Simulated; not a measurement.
Polymorphs and borrowed structures of BiOBr

BiOBr was placed in 7 structures, taken from a database of computed structures, borrowed from other compounds or built from prototypes, and relaxed with PBEsol and then r2SCAN+rVV10 in a PAW code, symmetry kept. Energies are static, from a final single point; gaps are the least over its mesh and special points. Computed values for non-magnetic cells; some structures come from databases, others from prototypes and may be hypothetical.

```csv
start,ends in,volume (Å³/atom),"energy, r2SCAN+rVV10 (meV/atom)","gap, r2SCAN+rVV10 (eV)",shaken (PBEsol)
PbFCl type,P4/nmm,20.90,0,2.52,returns (6 atoms)
NaBeAs type (No. 194),P6_3/mmc,18.87,1614,metal,falls 1298 meV
YOF type (No. 166),R-3m,22.83,147,2.51,returns (6 atoms)
database cell P4/nmm (6 atoms),P4/nmm,20.89,0,2.52,returns (6 atoms)
CrClO type (No. 59),Pmmn,25.58,220,2.54,falls 173 meV
LiBC type (No. 194),P6_3/mmc,18.87,1614,metal,not tested
AlClO type (No. 59),Pmmn,25.58,220,2.54,falls 173 meV
```
Energies count from the lowest cell; the last column tells what a randomly displaced small cell does when relaxed without symmetry, which tests only the distortions that fit it.

Of the symmetric cells the lowest is the one started from PbFCl type, which ends in P4/nmm (No. 129), 147 meV an atom below the next (YOF type (No. 166)). With PBEsol some shaken cells land within 15 meV an atom of the lowest symmetric one. Other structures, not tried here, could lie lower.

The start from database cell P4/nmm (6 atoms) relaxes into the same structure as PbFCl type. The start from CrClO type (No. 59) relaxes into the same structure as AlClO type (No. 59). The start from LiBC type (No. 194) relaxes into the same structure as NaBeAs type (No. 194). The falls are PBEsol's, in meV an atom on the shaken cell's own mesh; a cell that falls isn't a minimum, and its place in the table may change once it distorts.

The cells in order of energy (the first three):
- PbFCl type: P4/nmm, 20.90 Å³ an atom. Around O lie 4 Bi at 2.32 Å; around Bi lie 4 O at 2.32 Å and 4 Br at 3.18 Å; around Br lie 4 Bi at 3.18 Å.
- YOF type (No. 166): R-3m, 22.83 Å³ an atom. Bi is surrounded by 4 O at 2.31–2.39 Å and 3 Br at 3.02 Å; Br is surrounded by 3 Bi at 3.02 Å; O is surrounded by 4 Bi at 2.31–2.39 Å.
- AlClO type (No. 59): Pmmn, 25.58 Å³ an atom. Bi has 4 O at 2.31–2.41 Å and 2 Br at 2.92 Å; Br has 2 Bi at 2.92 Å; O has 4 Bi at 2.31–2.41 Å.

The lowest symmetric cell:
```xyz
6
Lattice="3.9191 0.0000 0.0000 0.0000 3.9191 0.0000 0.0000 0.0000 8.1631" Properties=species:S:1:pos:R:3 pbc="T T T"
O     1.9595    1.9595    0.0000
O     0.0000    0.0000    0.0000
Bi    1.9595    0.0000    6.9183
Bi    0.0000    1.9595    1.2448
Br    1.9595    0.0000    2.7948
Br    0.0000    1.9595    5.3683
```

Spin-orbit coupling is left out; in compounds of Pb, Bi, Tl or Hg it can lower a gap by up to about 1 eV, split its edges or invert the bands.

Wall times with 6 atoms in the input: r2SCAN+rVV10 single point (7 runs), 14 to 67 s each; PBEsol relaxation (13 runs), 21 s to 20 min each; r2SCAN+rVV10 relaxation (7 runs), 57 s to 4.1 min each. They ran on 2 threads of various AMD EPYC, Arm Neoverse and Intel Xeon processors. Launch command: `dft run input.yaml --threads 2 --pin off --max-ram 2211MiB --backend cpu --events-out ev --progress --plain --runs-dir out`. The times give a sense of scale, and aren't a controlled comparison. The hosts were shared, and the program was a development build.
